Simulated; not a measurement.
# CuO (Cccm): relaxation of cell and atoms with r2SCAN

Aim: the relaxation of cell and atoms of CuO with r2SCAN.

All numbers are computed with an electronic-structure code; they aren't measurements. Logs are shortened: lines on timing, memory, paths and dates and some standing lists are left out, and cuts for length are marked.

### 1 Starting point

Symmetry: Cccm, No. 66, orthorhombic system. Conventional cell: a = 3.982 Å, b = 4.307 Å, c = 5.156 Å, α = 90.00°, β = 90.00°, γ = 90.00°. Around Cu (site symmetry 2/m) lie 4 O at 1.95 Å. O (site symmetry 222) is surrounded by 4 Cu at 1.95 Å.

Measurements of this composition are mostly on another form, of space group No. 15.

### 2 Relaxation of cell and atoms, r2SCAN

File input.yaml:

```yaml
crystal:
  lattice:
    - [1.990968, -2.15355, 0.0]
    - [1.990968, 2.15355, 0.0]
    - [0.0, 0.0, 5.155928]
  atoms:
    - { symbol: Cu, position: [0.5, 0.0, 0.0] }
    - { symbol: Cu, position: [0.0, 0.5, 0.5] }
    - { symbol: O, position: [0.5, 0.5, 0.25] }
    - { symbol: O, position: [0.5, 0.5, 0.75] }
hamiltonian:
  xc: r2scan
  pseudopotentials: { kind: paw }
kpoints:
  mp_grid: { grid: [9, 9, 5] }
scf:
  occupations: { method: fermi_dirac, width: 0.05 }
output:
  forces: true
  stress: true
  eigenvalues: true
relax:
  f_tol: 0.01
  max_steps: 40
  cell: { stress_tol: 0.05 }
```

Potentials or basis: built-in PAW.

Started as:

```console
$ dft run input.yaml --threads 2 --pin off --max-ram 5632MiB --backend cpu --events-out ev --progress --plain --runs-dir out
```

What it wrote:

```text
Warning: RAYON_NUM_THREADS=2 ignored (pool sized by the plan → 2); use --threads N
Engine: dft, x86_64-unknown-linux-gnu
Pseudopotentials: kind: paw
Pseudopotential: Cu, paw, valence charge 19, recommended cutoff 500 eV (meta_gga), Cu.paw
Pseudopotential: O, paw, valence charge 6, recommended cutoff 500 eV (meta_gga), O.paw
Functional definition: r2SCAN
  parameter k0 = 0.174
  parameter k1 = 0.065
  parameter a1 = 4.9479
  exchange = r2scan_x(k0 = k0, k1 = k1, a1 = a1)
  correlation = r2scan_c
Crystal: 4 atoms, lattice volume = 44.214 Å³
Basis set: ecut = 500 eV, 1151 PW (Γ), exchange–correlation on 96×96×160 points (64 copies of the dense FFT grid, shifted against one another)
Bands: 30, of which v1, the nominal top of the filled ones, is band 25 counted from 1 (24 counted from 0)
Symmetry: 8 space group operations
Space group: Cccm (ITA 66), of the structure as read, at distance tolerance 3.5e-5 Å
k-points: 75 of 405
Non-local potential: Cu, projectors of the file, l = 0: 3, l = 1: 2, l = 2: 3, l = 3: 1
Non-local potential: O, projectors of the file, l = 0: 2, l = 1: 2, l = 2: 1
PAW form: soft (Blöchl's): semilocal exchange-correlation on the pseudo side does not see the compensation charge
PAW frozen core: Cu, regenerated for the run's functional (the file was generated under x = pbe(κ = 0.804, μ = 0.2195149727645171), c = pbe(β = 0.06672455060314922))
PAW frozen core: O, regenerated for the run's functional (the file was generated under x = pbe(κ = 0.804, μ = 0.2195149727645171), c = pbe(β = 0.06672455060314922))
PAW one-centre angular grid: Cu, 590 points (default); XC on 160 Gauss nodes
PAW one-centre angular grid: O, 302 points (default); XC on 160 Gauss nodes
Initial density: superposition of atomic densities (neutral atoms: chi_scale 0, normalization atom), corrected by the library's trained network
Initial wavefunctions: pseudopotential atomic-orbital guess
Functional: x = r2scan, c = r2scan; τ floored in thin density (d = 2e-4 eV/Å³)
SCF iter   1: F=—  HF=-14397.261847 eV  |F-HF|=—  |Δ(HF+E_count)|=         —  Δρ=2.52e-2  dr2=1.45e-1  dr2_τ=7.54e-2  ethr=1.77e-3  ⟨swp⟩=5.6  Hψ=7962  notcnv=0
preconditioner: auto → LDOS  [metal: Δε(μ)=0.014 eV  Ē_g=11.885 eV  σ=0.050 eV  W_gap=0.07  n_scr=16 (ndim 8)  ℏωp=32.6 eV  f_vac=0.044  D(μ)=2.30/eV (n_scr^D=18)  β→1.0]
SCF iter   2: F=—  HF=-14397.309575 eV  |F-HF|=—  |Δ(HF+E_count)|=   4.77e-2  Δρ=2.05e-2  dr2=1.01e-1  dr2_τ=3.08e-3  ethr=2.91e-4  ⟨swp⟩=3.0  Hψ=5268  notcnv=0
SCF iter   3: F=—  HF=-14397.270524 eV  |F-HF|=—  |Δ(HF+E_count)|=   3.91e-2  Δρ=8.11e-3  dr2=1.93e-2  dr2_τ=2.39e-4  ethr=2.02e-4  ⟨swp⟩=2.2  Hψ=4327  notcnv=0
SCF iter   4: F=—  HF=-14397.268182 eV  |F-HF|=—  |Δ(HF+E_count)|=   2.34e-3  Δρ=4.75e-3  dr2=6.76e-3  dr2_τ=1.19e-4  ethr=3.86e-5  ⟨swp⟩=1.5  Hψ=2668  notcnv=0
SCF iter   5: F=—  HF=-14397.266931 eV  |F-HF|=—  |Δ(HF+E_count)|=   1.25e-3  Δρ=9.06e-4  dr2=2.37e-4  dr2_τ=4.71e-6  ethr=1.35e-5  ⟨swp⟩=2.1  Hψ=2868  notcnv=0
SCF iter   6: F=—  HF=-14397.266898 eV  |F-HF|=—  |Δ(HF+E_count)|=   3.27e-5  Δρ=8.86e-5  dr2=2.06e-6  dr2_τ=7.43e-8  ethr=4.75e-7  ⟨swp⟩=2.1  Hψ=2923  notcnv=0
SCF iter   7: F=—  HF=-14397.266893 eV  |F-HF|=—  |Δ(HF+E_count)|=   4.80e-6  Δρ=7.51e-6  dr2=1.48e-8  dr2_τ=7.03e-10  ethr=2.00e-10  ⟨swp⟩=3.1  Hψ=9521  notcnv=0
SCF iter   8: F=-14397.266893 eV  HF=-14397.266893 eV  |F-HF|=2.00e-11  |Δ(HF+E_count)|=   7.18e-9  Δρ=4.91e-7  dr2=7.88e-11  dr2_τ=1.59e-11  ethr=2.95e-11  ⟨swp⟩=2.0  Hψ=6716  notcnv=0
the search or the solves at the SCF's close seem to have found levels that the self-consistency loop had missed (the run counts 1). By its estimate they hold under 1e-12 electrons; where the run keeps them, the occupations were computed again with them
SCF 1 converged in 8 iterations: F = -14397.266893 eV  dr2 = 7.88e-11
relax step   1: F+E_penalty+E_count = -14397.26689333 eV  Δ(F+E_penalty+E_count) = +0.000e0 eV  max|allowed force component| = 1.388e-16 eV/Å  Δτ_max = 0.0000 Å  P = -4.876 GPa  Ω = 44.214 Å³  (8 SCF iters, dr2 threshold 1.00e-7 eV, accepted)
Crystal: 4 atoms, lattice volume = 43.523 Å³
Basis set: ecut = 500 eV, 1131 PW (Γ), exchange–correlation on 96×96×160 points (64 copies of the dense FFT grid, shifted against one another)
[... 55 lines left out ...]
SCF iter   3: F=—  HF=-14397.293343 eV  |F-HF|=—  |Δ(HF+E_count)|=   2.20e-7  Δρ=1.70e-5  dr2=7.07e-8  dr2_τ=2.61e-9  ethr=1.80e-9  ⟨swp⟩=2.5  Hψ=3563  notcnv=0
SCF iter   4: F=—  HF=-14397.293343 eV  |F-HF|=—  |Δ(HF+E_count)|=   6.51e-8  Δρ=2.16e-5  dr2=1.05e-7  dr2_τ=1.35e-9  ethr=1.41e-10  ⟨swp⟩=2.0  Hψ=4129  notcnv=0
SCF iter   5: F=—  HF=-14397.293343 eV  |F-HF|=—  |Δ(HF+E_count)|=   3.97e-8  Δρ=4.90e-7  dr2=6.16e-11  dr2_τ=3.48e-12  ethr=1.41e-10  ⟨swp⟩=2.0  Hψ=3910  notcnv=0
SCF iter   6: F=-14397.293343 eV  HF=-14397.293343 eV  |F-HF|=2.91e-11  |Δ(HF+E_count)|=  1.09e-11  Δρ=3.62e-7  dr2=3.39e-11  dr2_τ=5.79e-13  ethr=1.00e-12  ⟨swp⟩=4.9  Hψ=9100  notcnv=0
SCF 6 converged in 6 iterations: F = -14397.293343 eV  dr2 = 3.39e-11
relax step   6: F+E_penalty+E_count = -14397.29334298 eV  Δ(F+E_penalty+E_count) = -1.021e-5 eV  max|allowed force component| = 1.110e-16 eV/Å  Δτ_max = 0.0000 Å  P = -0.001 GPa  Ω = 42.930 Å³  energy of the carried Pulay correction = +1.152e-3 eV  (6 SCF iters, accepted)
Initial wavefunctions: pseudopotential atomic-orbital guess (no wavefunctions were taken with the density)
iter 1 solved again at ethr=5.98e-8 eV; its pass at ethr=3.10e-3 eV (dr2=2.99e-5 eV) is discarded
SCF iter   1: F=—  HF=-14397.292335 eV  |F-HF|=—  |Δ(HF+E_count)|=         —  Δρ=2.58e-4  dr2=1.86e-6  dr2_τ=7.04e-6  ethr=5.98e-8  ⟨swp⟩=3.0  Hψ=13873  notcnv=0
SCF iter   2: F=—  HF=-14397.292392 eV  |F-HF|=—  |Δ(HF+E_count)|=   5.72e-5  Δρ=1.10e-4  dr2=3.37e-6  dr2_τ=5.51e-8  ethr=3.71e-9  ⟨swp⟩=2.0  Hψ=3979  notcnv=0
SCF iter   3: F=—  HF=-14397.292391 eV  |F-HF|=—  |Δ(HF+E_count)|=   6.42e-7  Δρ=3.61e-5  dr2=4.57e-7  dr2_τ=1.44e-8  ethr=3.71e-9  ⟨swp⟩=2.0  Hψ=3595  notcnv=0
SCF iter   4: F=—  HF=-14397.292391 eV  |F-HF|=—  |Δ(HF+E_count)|=   2.90e-8  Δρ=5.25e-5  dr2=6.91e-7  dr2_τ=1.08e-8  ethr=9.13e-10  ⟨swp⟩=2.0  Hψ=4107  notcnv=0
SCF iter   5: F=—  HF=-14397.292391 eV  |F-HF|=—  |Δ(HF+E_count)|=   1.87e-7  Δρ=7.19e-6  dr2=1.28e-8  dr2_τ=2.32e-9  ethr=9.13e-10  ⟨swp⟩=2.1  Hψ=3318  notcnv=0
SCF iter   6: F=—  HF=-14397.292391 eV  |F-HF|=—  |Δ(HF+E_count)|=   8.01e-9  Δρ=6.81e-7  dr2=6.75e-11  dr2_τ=2.84e-11  ethr=2.57e-11  ⟨swp⟩=2.4  Hψ=3262  notcnv=0
SCF iter   7: F=-14397.292391 eV  HF=-14397.292391 eV  |F-HF|=1.82e-12  |Δ(HF+E_count)|=  1.84e-10  Δρ=4.09e-8  dr2=4.29e-13  dr2_τ=4.14e-14  ethr=1.00e-12  ⟨swp⟩=4.0  Hψ=7882  notcnv=0
SCF 7 converged in 7 iterations: F = -14397.292391 eV  dr2 = 4.29e-13
relax step   7: F+E_penalty+E_count = -14397.29239120 eV  Δ(F+E_penalty+E_count) = +9.518e-4 eV  max|allowed force component| = 1.110e-16 eV/Å  Δτ_max = 0.0000 Å  P = -0.003 GPa  Ω = 42.930 Å³  stress off target by 1.99e-2 GPa  SCF on the basis re-selected at this cell (its energy is not comparable with the rows above)  (7 SCF iters)
basis re-selected at this cell: Δ(F+E_penalty+E_count) = +9.518e-4 eV, ΔP = -0.002 GPa vs the last step (what re-selecting the basis moved, of the pressure what is left beyond the Pulay correction that the steps carried, after the strain that the cell walked since its last selection, with what the two solves' SCF thresholds leave and, on support functions, any second-order correction that the steps lacked; it is no measure of the basis error at this ecutwfc). This SCF's stress stands 1.99e-2 GPa from its target on what of the cell is left free (relax.cell.stress_tol is 5.00e-2 GPa) and its largest allowed force component is 1.11e-16 eV/Å (relax.f_tol is 1.00e-2 eV/Å): within both
SCF converged after 7 iterations
Free energy (F): -14397.292391 eV
Harris-Foulkes:  -14397.292391 eV  (|F-HF|=1.82e-12)
Internal energy: -14397.273329 eV  (E = F + TS)
E sigma→0 (E₀):  -14397.282860 eV
Entropy (-TS):   -0.019062 eV (-4.766 meV/atom)
Fermi energy:    11.267610 eV
--- Per-component energies (eV) ---
  E_band       = -968.469573
  E_kinetic    = 944.165472
  E_local      = -10057.860585  (includes V_loc(G=0)·N_el)
  E_nonlocal   = 885.439293
  E_hartree    = 4365.294367
  E_xc         = -311.751170
  E_vxc        = -455.812650  (∫ρ·V_xc dr)
  E_paw        = -3670.835943  (= ΣΔE_a)
  E_vpaw       = -1045.489014  (= ΣTr[D̂ρ^β])
  E_aug_tail   = 0.002383  (compensation charges beyond the density's cutoff)
  E_vtau       = 30.496812  (kinetic-family band-sum trace: ∫τ·v_τ [+ j·A + Jᵃ·Aᵃ] dr)
  E_ewald      = -6551.061049
  E_core_change = -0.666098  (= ΣΔE_core)
  E_smearing   = -0.019062  (= −TS)
  E_closure    = -0.000000  (closes the sum)
  Σ components = -14397.292391   (vs F -14397.292391, Δ=0.00e0)
--- Forces (eV/Å), atoms counted from 1 ---
  atom   1  Cu     0.00000000    -0.00000000    -0.00000000
  atom   2  Cu     0.00000000    -0.00000000     0.00000000
  atom   3  O      0.00000000    -0.00000000    -0.00000000
  atom   4  O     -0.00000000     0.00000000     0.00000000
  max |Σ_I F_I| component: 3.79e-29 eV/Å
--- Stress (GPa, compression-positive) ---
        0.014093      -0.000000       0.000000
       -0.000000      -0.019930       0.000000
       -0.000000       0.000000      -0.002385
  P = ⅓ Tr σ = -0.0027 GPa (-0.027 kbar)
--- Band table (eV; the first three rows and the last of 75) ---
  k-point 0: bands = ["-105.4838", "-105.4834", "-61.4165", "-61.4165", "-61.3886", "-61.3821", "-61.1062", "-61.1062", "-10.0064", "-8.6744", "2.5756", "5.4154", "5.4219", "7.2167", "7.4454", "7.4466", "7.6558", "7.9044", "8.3825", "8.6012", "8.6044", "8.6072", "8.6925", "9.0323", "11.9611", "11.9697", "13.0086", "17.8238", "19.0988", "25.2558"]
  k-point 1: bands = ["-105.4838", "-105.4835", "-61.4165", "-61.4165", "-61.3880", "-61.3827", "-61.1062", "-61.1062", "-9.8986", "-8.8267", "2.9742", "5.4342", "5.4396", "6.9390", "7.2475", "7.2479", "7.4336", "7.6568", "8.5250", "8.6098", "8.6837", "8.9192", "8.9226", "8.9424", "11.7895", "11.7972", "13.5170", "16.8598", "20.4019", "25.3792"]
  k-point 2: bands = ["-105.4837", "-105.4836", "-61.4165", "-61.4165", "-61.3864", "-61.3843", "-61.1062", "-61.1062", "-9.6007", "-9.1946", "4.0512", "5.4683", "5.4705", "5.5216", "7.0158", "7.0159", "7.5162", "7.6270", "8.6126", "8.6326", "8.6608", "8.7529", "9.3963", "9.3986", "11.4556", "11.4594", "14.5527", "15.6761", "22.4729", "24.6514"]
  k-point 74: bands = ["-105.4823", "-105.4823", "-61.4296", "-61.4287", "-61.3829", "-61.3828", "-61.1165", "-61.1160", "-8.6987", "-8.5482", "4.6558", "4.7303", "5.0678", "5.2671", "5.5226", "5.6256", "7.9652", "8.2069", "8.5883", "8.6163", "8.9566", "8.9840", "9.6083", "9.6435", "10.4671", "11.2537", "15.0121", "16.2274", "22.6120", "22.6148"]
--- Relaxed structure (6 steps of the walk, 6 accepted, 1 SCFs on fresh bases) ---
  F+E_penalty+E_count = -14397.29239120 eV   max|allowed force component| = 1.110e-16 eV/Å   (the final SCF, on the basis selected at the relaxed cell)
  cell:  # Å, volume = 42.9301 Å³
    - [2.0436427916706976, -2.0501604381473686, 6.4986223119085356e-18]
    - [2.0436427916706976, 2.0501604381473686, -6.4986223119085356e-18]
    - [-2.808203890333955e-34, -1.5558695521067053e-17, 5.12317787900105]
  atoms:
    - { symbol: Cu, position: [0.5, 2.7755575615628914e-17, 0.0] }
    - { symbol: Cu, position: [2.5858322206631482e-17, 0.5, 0.5] }
    - { symbol: O, position: [0.5, 0.5, 0.25] }
    - { symbol: O, position: [0.5, 0.5, 0.7500000000000001] }
```

Wall time 2 min (2 threads of Intel Xeon at 2.50GHz (Skylake/Cascade Lake), shared host); peak memory 0.53 GiB.

Results:

```yaml
Free_energy: -14397.2924 eV
Relaxed_volume: 10.73 Å³/atom
Relaxed_cell: a = 2.895 Å, b = 2.895 Å, c = 5.123 Å, α = 90.00°, β = 90.00°, γ = 90.18°
Space_group_after_relaxing_to_0.05_Å: P4_2/mmc (No. 131)
Energy_gained_by_relaxing: 6.4 meV/atom
Ionic_steps: 7
Pressure_after_relaxing: 0.0 GPa
Band_gap_on_the_k_mesh: none (metal or under the smearing width)
```

Step by step:
```tsv
step	energy change (eV)	largest force (eV/Å)	volume (Å³)
1	0.0000	0.0000	44.21
2	-0.0169	0.0000	43.52
3	-0.0241	0.0000	42.80
4	-0.0263	0.0000	42.93
5	-0.0264	0.0000	42.93
6	-0.0264	0.0000	42.93
7	-0.0255	0.0000	42.93
```

Final structure:
```yaml
crystal:
  lattice:
    - [2.04364, -2.05016, 0.00000]
    - [2.04364, 2.05016, 0.00000]
    - [0.00000, 0.00000, 5.12318]
  atoms:
    - { symbol: Cu, position: [0.50000, 0.00000, 0.00000] }
    - { symbol: Cu, position: [0.00000, 0.50000, 0.50000] }
    - { symbol: O, position: [0.50000, 0.50000, 0.25000] }
    - { symbol: O, position: [0.50000, 0.50000, 0.75000] }
```

Caveat: the plane-wave basis is chosen anew once the cell has moved, so the energies of steps on either side of that aren't comparable; the run has no spin polarisation; semilocal functionals often make such compounds metallic where correlation or magnetic order opens a gap, which also shifts bond lengths; the PAW data sets come from PBE, with cores solved anew for the run's functional, which leaves a small shift of forces and pressure.
